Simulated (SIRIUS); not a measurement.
# HfRu (Pm-3m) in SIRIUS: reference runs

Aim: a first look at HfRu with PBE, on the cell as given.

All numbers are computed with SIRIUS 7.10.0; they aren't measurements. Logs are shortened: lines on timing, memory, paths and dates and some standing lists are left out, and cuts for length are marked. The log counts tension as positive stress, the text compression.

### 1 The crystal as given

The structure is cubic, space group Pm-3m (No. 221). The conventional cell has a = 3.233 Å, b = 3.233 Å, c = 3.233 Å, α = 90.00°, β = 90.00°, γ = 90.00°. Hf (site symmetry m-3m) has 8 Ru at 2.80 Å as nearest neighbours. Ru (site symmetry m-3m) is surrounded by 8 Hf at 2.80 Å.

### 2 Single point, PBE

sirius.json reads:

```json
{
  "control": {
    "processing_unit": "cpu",
    "verbosity": 2,
    "num_bands_to_print": 22,
    "print_forces": true,
    "print_stress": true
  },
  "parameters": {
    "electronic_structure_method": "pseudopotential",
    "xc_functionals": ["XC_GGA_X_PBE", "XC_GGA_C_PBE"],
    "gk_cutoff": 9.2,
    "pw_cutoff": 18.4,
    "ngridk": [8, 8, 8],
    "shiftk": [0, 0, 0],
    "smearing": "fermi_dirac",
    "smearing_width": 0.0018374661,
    "num_bands": 22,
    "num_mag_dims": 0,
    "num_dft_iter": 100,
    "energy_tol": 1e-08,
    "density_tol": 1e-06
  },
  "iterative_solver": {
    "type": "davidson",
    "min_tolerance": 1e-10
  },
  "mixer": {
    "type": "anderson",
    "beta": 0.7,
    "max_history": 8
  },
  "settings": {
    "tol_ne": 1e-10
  },
  "unit_cell": {
    "lattice_vectors": [
      [6.109484560915, 0.0, 0.0],
      [0.0, 6.109484560915, 0.0],
      [0.0, 0.0, 6.109484560915]
    ],
    "atom_coordinate_units": "lattice",
    "atom_types": ["Hf", "Ru"],
    "atom_files": {
      "Ru": "Ru.json",
      "Hf": "Hf.json"
    },
    "atoms": {
      "Hf": [
        [0.0, 0.0, 0.0]
      ],
      "Ru": [
        [0.5, 0.5, 0.5]
      ]
    }
  }
}
```

Potentials or basis: PseudoDojo 0.4.1 PBE standard (scalar relativistic).

Run with:

```console
> upf_to_json Ru.upf
> upf_to_json Hf.upf
> OMP_NUM_THREADS=1 sirius.scf --input=sirius.json --output=out.json --task=0
```

Standard output:

```text
[info] SIRIUS version : 7.10.0
[info] number of MPI ranks           : 1
[info] MPI grid                      : 1 1
[info] maximum number of OMP threads : 1
[fft] FFT context for density and potential
[fft] =====================================
[fft]   comm size                             : 1
[fft]   plane wave cutoff                     : 18.4
[fft]   grid size                             : 40 40 40   total : 64000
[fft]   grid limits                           : -19 20   -19 20   -19 20
[fft]   number of G-vectors within the cutoff : 11936
[fft]   local number of G-vectors             : 11936
[fft]   number of G-shells                    : 661
[fft] FFT context for coarse grid
[fft] =====================================
[fft]   comm size                             : 1
[fft]   plane wave cutoff                     : 18.4
[fft]   grid size                             : 40 40 40   total : 64000
[fft]   grid limits                           : -19 20   -19 20   -19 20
[fft]   number of G-vectors within the cutoff : 11936
[fft]   local number of G-vectors             : 11936
[fft]   number of G-shells                    : 661
[unit cell] lattice vectors
[unit cell]   a1 :       6.1094845609      0.0000000000      0.0000000000
[unit cell]   a2 :       0.0000000000      6.1094845609      0.0000000000
[unit cell]   a3 :       0.0000000000      0.0000000000      6.1094845609
[unit cell] reciprocal lattice vectors
[unit cell]   b1 :       1.0284313258      0.0000000000      0.0000000000
[unit cell]   b2 :       0.0000000000      1.0284313258      0.0000000000
[unit cell]   b3 :       0.0000000000      0.0000000000      1.0284313258
[unit cell] unit cell volume :       228.04140860 [a.u.^3]
[unit cell] 1/sqrt(omega)    :         0.06622060
[unit cell] MT volume        :         0.00000000 ( 0.00%)
[unit cell] IT volume        :       228.04140860 (100.00%)
[unit cell] number of atom types : 2
[unit cell] type id : 0 symbol : Hf mt_radius :  16.550000 num_atoms : 1
[unit cell] type id : 1 symbol : Ru mt_radius :  15.830000 num_atoms : 1
[unit cell] total number of atoms : 2
[unit cell] number of symmetry classes : 2
[unit cell] number of PAW atoms : 0
[unit cell] atom id  type id  class id             position                      vector_field
[unit cell] ------------------------------------------------------------------------------------------
[unit cell]      0        0        0      0.00000   0.00000   0.00000      0.00000   0.00000   0.00000
[unit cell]      1        1        1      0.50000   0.50000   0.50000      0.00000   0.00000   0.00000
[unit cell] atom id         position (Cartesian, a.u.)
[unit cell] ---------------------------------------------
[unit cell]      0       0.000000    0.000000    0.000000
[unit cell]      1       3.054742    3.054742    3.054742
[unit cell] class id : 0 atom id : 0
[unit cell] class id : 1 atom id : 1
[unit cell] minimum bond length:     5.290969
[unit cell] total number of pseudo wave-functions: 20
[sym] space group number   : 221
[sym] international symbol : Pm-3m
[sym] Hall symbol          : -P 4 2 3
[sym] space group transformation matrix :
[sym]   1.0000  0.0000  0.0000
[sym]   0.0000  1.0000  0.0000
[sym]   0.0000  0.0000  1.0000
[sym] space group origin shift :
[sym]   0.0000  0.0000  0.0000
[sym] number of space group operations  : 48
[sym] number of magnetic group operations : 48
[sym] metric tensor error: 0.0000e+00
[sym] rotation matrix error: 3.3307e-16
[sym] symmetry operations
[... list of symmetry operations ...]
[... 346 lines left out ...]
[diagonalize] average number of iterations: 2.31429
[diagonalize] Lowest band energies
[diagonalize] ik:    0   -1.957860   -1.564980   -0.854948   -0.854948   -0.854948   -0.407834   -0.407834   -0.407834    0.422189    0.530519    0.530519    0.651257    0.651257    0.651257    0.788830    0.788830    0.920146    0.920146    0.920146    1.021296    1.021296    1.021296
[diagonalize] ik:    1   -1.957828   -1.564908   -0.855372   -0.854886   -0.854886   -0.410039   -0.407783   -0.407783    0.434629    0.536385    0.539459    0.649865    0.649865    0.654557    0.775002    0.793075    0.877173    0.877173    0.912365    0.986994    1.076501    1.076501
[diagonalize] ik:    2   -1.957752   -1.564733   -0.856390   -0.854735   -0.854735   -0.415263   -0.407658   -0.407658    0.469075    0.553174    0.560785    0.647282    0.647282    0.663207    0.740416    0.795662    0.820431    0.820431    0.893365    0.934368    1.169323    1.169323
[diagonalize] ik:    3   -1.957676   -1.564558   -0.857403   -0.854585   -0.854585   -0.420353   -0.407534   -0.407534    0.516800    0.576749    0.577055    0.646024    0.646024    0.673119    0.700390    0.772470    0.780813    0.780813    0.873694    0.926568    1.266426    1.266426
[diagonalize] ik:    4   -1.957644   -1.564485   -0.857821   -0.854522   -0.854522   -0.422424   -0.407483   -0.407483    0.555733    0.567233    0.592322    0.646010    0.646010    0.677723    0.678840    0.753937    0.766440    0.766440    0.865203    0.938743    1.239103    1.265363
[diagonalize] ...
[diagonalize] ik:   30   -1.957354   -1.563578   -0.857719   -0.857719   -0.855795   -0.419356   -0.419356   -0.412863    0.559829    0.571576    0.594798    0.594798    0.694749    0.694749    0.713372    0.737737    0.854645    0.939064    0.995550    0.995550    1.045513    1.058301
[diagonalize] ik:   31   -1.957342   -1.563544   -0.857136   -0.857064   -0.857064   -0.417738   -0.417738   -0.417386    0.576034    0.599614    0.599614    0.625927    0.634341    0.634341    0.742296    0.742296    0.886420    0.886420    0.957579    1.044468    1.107092    1.107092
[diagonalize] ik:   32   -1.957314   -1.563458   -0.857565   -0.857057   -0.856973   -0.419478   -0.417757   -0.417366    0.580382    0.592019    0.601765    0.626258    0.634363    0.662859    0.722377    0.738209    0.887672    0.918496    1.008503    1.010647    1.032471    1.110211
[diagonalize] ik:   33   -1.957285   -1.563371   -0.857489   -0.857489   -0.856926   -0.419441   -0.419441   -0.417562    0.589440    0.598115    0.598115    0.616150    0.660251    0.660251    0.714333    0.727963    0.904318    0.941852    0.992176    1.030166    1.046361    1.046361
[diagonalize] ik:   34   -1.957257   -1.563286   -0.857394   -0.857394   -0.857394   -0.419476   -0.419476   -0.419476    0.602021    0.602021    0.602021    0.644934    0.644934    0.644934    0.714733    0.714733    0.943026    0.943026    0.966090    1.037623    1.070663    1.070663
[find] Charges and magnetic moments
[find] --------------------------------------------------------------------------------
[find] total charge          : 28.000000
[find] Energy
[find] --------------------------------------------------------------------------------
[find] valence_eval_sum               :      -7.43660284
[find] <rho|V^{XC}>                   :     -23.21482459
[find] <rho|E^{XC}>                   :     -31.38243474
[find] <mag|B^{XC}>                   :       0.00000000
[find] <rho|V^{H}>                    :      47.72789098
[find] one-electron contribution      :     -31.94966923 (Ha),     -63.89933845 (Ry)
[find] hartree contribution           :      23.86394549
[find] xc contribution                :     -31.38243474
[find] ewald contribution             :    -118.08380804
[find] PAW contribution               :       0.00000000
[find] smearing (-TS)                 :      -0.00021865
[find] SCF correction                 :      -0.00000012
[find] Total energy                   :    -157.55196664 (Ha),    -315.10393328 (Ry)
[find] Free energy (E-TS)             :    -157.55218529 (Ha),    -315.10437057 (Ry)
[find] band gap (eV)                  :       0.00000000
[find] Efermi                         :       0.71357787
[find] iteration : 18, RMS : 7.167619389991e-10, energy difference : -1.456612608308e-10
[find] Hartree energy of density residual : 8.367300784869e-17
[find] bands are converged : true
[find] iterative solver converged : true
[find] converged after 19 SCF iterations!
[find] Charges and magnetic moments
[find] --------------------------------------------------------------------------------
[find] total charge          : 28.000000
[find] Energy
[find] --------------------------------------------------------------------------------
[find] valence_eval_sum               :      -7.43660284
[find] <rho|V^{XC}>                   :     -23.21482459
[find] <rho|E^{XC}>                   :     -31.38243474
[find] <mag|B^{XC}>                   :       0.00000000
[find] <rho|V^{H}>                    :      47.72789098
[find] one-electron contribution      :     -31.94966923 (Ha),     -63.89933845 (Ry)
[find] hartree contribution           :      23.86394549
[find] xc contribution                :     -31.38243474
[find] ewald contribution             :    -118.08380804
[find] PAW contribution               :       0.00000000
[find] smearing (-TS)                 :      -0.00021865
[find] SCF correction                 :      -0.00000012
[find] Total energy                   :    -157.55196664 (Ha),    -315.10393328 (Ry)
[find] Free energy (E-TS)             :    -157.55218529 (Ha),    -315.10437057 (Ry)
[find] band gap (eV)                  :       0.00000000
[find] Efermi                         :       0.71357787
[ground_state] === stress tensor components [kbar] ===
[ground_state] === stress_kin ===
[ground_state] -40605.303029    0.000000    0.000000
[ground_state]     0.000000-40605.303029    0.000000
[ground_state]     0.000000    0.000000-40605.303029
[ground_state] === stress_har ===
[ground_state] -10262.776813    0.000000   -0.000000
[ground_state]     0.000000-10262.776813    0.000000
[ground_state]    -0.000000    0.000000-10262.776813
[ground_state] === stress_ewald ===
[ground_state] 50782.372421    0.000000    0.000000
[ground_state]     0.00000050782.372421   -0.000000
[ground_state]     0.000000   -0.00000050782.372421
[ground_state] === stress_vloc ===
[ground_state] 10463.607412    0.000000    0.000000
[ground_state]     0.00000010463.607412    0.000000
[ground_state]     0.000000    0.00000010463.607412
[ground_state] === stress_xc ===
[ground_state] -10158.244395    0.000000   -0.000000
[ground_state]     0.000000-10158.244395    0.000000
[ground_state]    -0.000000    0.000000-10158.244395
[ground_state] === stress_core ===
[ground_state] 19676.983003    0.000000    0.000000
[ground_state]     0.00000019676.983003    0.000000
[ground_state]     0.000000    0.00000019676.983003
[ground_state] === stress_nonloc ===
[ground_state] -19924.619752    0.000000    0.000000
[ground_state]     0.000000-19924.619752   -0.000000
[ground_state]     0.000000   -0.000000-19924.619752
[ground_state] === stress_us_nl ===
[ground_state] -19924.619752    0.000000    0.000000
[ground_state]     0.000000-19924.619752   -0.000000
[ground_state]     0.000000   -0.000000-19924.619752
[ground_state] === stress_total ===
[ground_state]   -27.981153    0.000000    0.000000
[ground_state]     0.000000  -27.981153   -0.000000
[ground_state]     0.000000   -0.000000  -27.981153
[ground_state] ==== total Forces in Ha/bohr =====
[ground_state] atom:    0, force:       0.0000000      0.0000000      0.0000000
[ground_state] atom:    1, force:       0.0000000      0.0000000      0.0000000
[ground_state] ==== ultrasoft contribution from Qij =====
[ground_state] atom:    0, force:       0.0000000      0.0000000      0.0000000
[ground_state] atom:    1, force:       0.0000000      0.0000000      0.0000000
[ground_state] ==== non-local contribution from Beta-projector =====
[ground_state] atom:    0, force:       0.0000000      0.0000000      0.0000000
[ground_state] atom:    1, force:       0.0000000      0.0000000      0.0000000
[ground_state] ==== contribution from local potential =====
[ground_state] atom:    0, force:       0.0000000      0.0000000      0.0000000
[ground_state] atom:    1, force:       0.0000000      0.0000000      0.0000000
[ground_state] ==== contribution from core density =====
[ground_state] atom:    0, force:       0.0000000      0.0000000      0.0000000
[ground_state] atom:    1, force:       0.0000000      0.0000000      0.0000000
[ground_state] ==== Ewald forces from ions =====
[ground_state] atom:    0, force:       0.0000000      0.0000000      0.0000000
[ground_state] atom:    1, force:       0.0000000      0.0000000      0.0000000
[~DFT_ground_state] local op. applied: 29193
[~DFT_ground_state] evp. work count: 4955.59
[~DFT_ground_state] number of iterative solver steps: 1631
```

It took 75 s on 1 thread of Arm Neoverse V1, shared host; peak memory 0.38 GiB.

What came out:

* Free energy: -4287.2134 eV
* Pressure: 2.8 GPa
* Band gap on the k mesh: none (metal or under the smearing width)

Spin-orbit coupling is left out, which matters for the levels of Hf.
